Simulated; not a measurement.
**InP: the effect of functional**

InP:

```
CELL_PARAMETERS angstrom
0.00000 2.89089 2.89089
2.89089 0.00000 2.89089
2.89089 2.89089 0.00000
ATOMIC_POSITIONS crystal
In 0.00000 0.00000 0.00000
P 0.75000 0.75000 0.75000
```

The cell isn't the ideal one: volume scaled by 0.96.

Alike in all runs:

| Quantity | Value |
| --- | --- |
| Program | unnamed code |
| Task | single point |
| Potentials or basis | all-electron LAPW, scalar-relativistic |
| Cutoff | 254 eV (chosen from the basis error) |
| Basis error allowed | 0.001 eV/atom |
| k mesh | 8 × 8 × 8 |
| Occupations | fermi-dirac, width 0.05 eV |
| Spin | no spin polarisation |

```tsv
functional	gap on the mesh (eV)	pressure (GPa)
LDA	0.70	1.7
PBEsol	0.83	3.7
r2SCAN	?	?
```

Question: What does the run with functional r2SCAN give?

Answer: gap on the mesh 1.40 eV; pressure 5.1 GPa.

Caveats: spin-orbit coupling is left out, which moves the levels of the heavy elements.

Wall times with 2 atoms in the input: LDA single point, 18 s; PBEsol single point, 18 s; r2SCAN single point, 22 s. They ran on one thread of Arm Neoverse N1. Each time covers all that its run computed. The hosts were shared with other jobs. The program was a development build.
